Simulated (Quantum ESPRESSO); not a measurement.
**AgAu: single point with PBEsol**

Crystal: AgAu.

```
Au Ag
1.0
     1.45759    0.84154    4.73064
    -1.45759    0.84154    4.73064
     0.00000   -1.68308    4.73064
Au Ag
1 1
Direct
  0.50000 0.50000 0.50000
  0.00000 0.00000 0.00000
```

The cell comes from a database or a generator and needn't be the stable form of this composition.

| Property | Result |
| --- | --- |
| Program | Quantum ESPRESSO 7.5 |
| Task | single point |
| Functional | PBEsol |
| Potentials or basis | GBRV 1.5 PBEsol |
| Cutoff | 762 eV |
| Density cutoff | 6095 eV |
| k mesh | 11 × 11 × 11 |
| Occupations | fermi-dirac, width 0.05 eV |
| Spin | no spin polarisation |
| Mixing beta | 0.5 |
| Most SCF iterations | 120 |
| SCF threshold | 4e-10 Ry |

* Pressure: -5.1 GPa
* Band gap on the k mesh: none (metal or under the smearing width)

Stress tensor (GPa, compression positive):
```
-3.92  0.56  0.35
 0.56 -5.61  0.10
 0.35  0.10 -5.72
```

Levels at points of the mesh, in eV from the Fermi level:
| k point | band 12 | band 13 | band 14 | band 15 | band 16 | band 17 | band 18 | band 19 |
| --- | --- | --- | --- | --- | --- | --- | --- | --- |
| (0.00, 0.00, 0.00) | -3.46 | -3.46 | -2.38 | -2.38 | -0.66 | 3.31 | 14.46 | 15.44 |

It took 6.3 min on 2 MPI ranks on Arm Neoverse V2, with other jobs on the host, peak memory 0.74 GiB a rank.

Spin-orbit coupling is left out, which matters for the levels of Au.
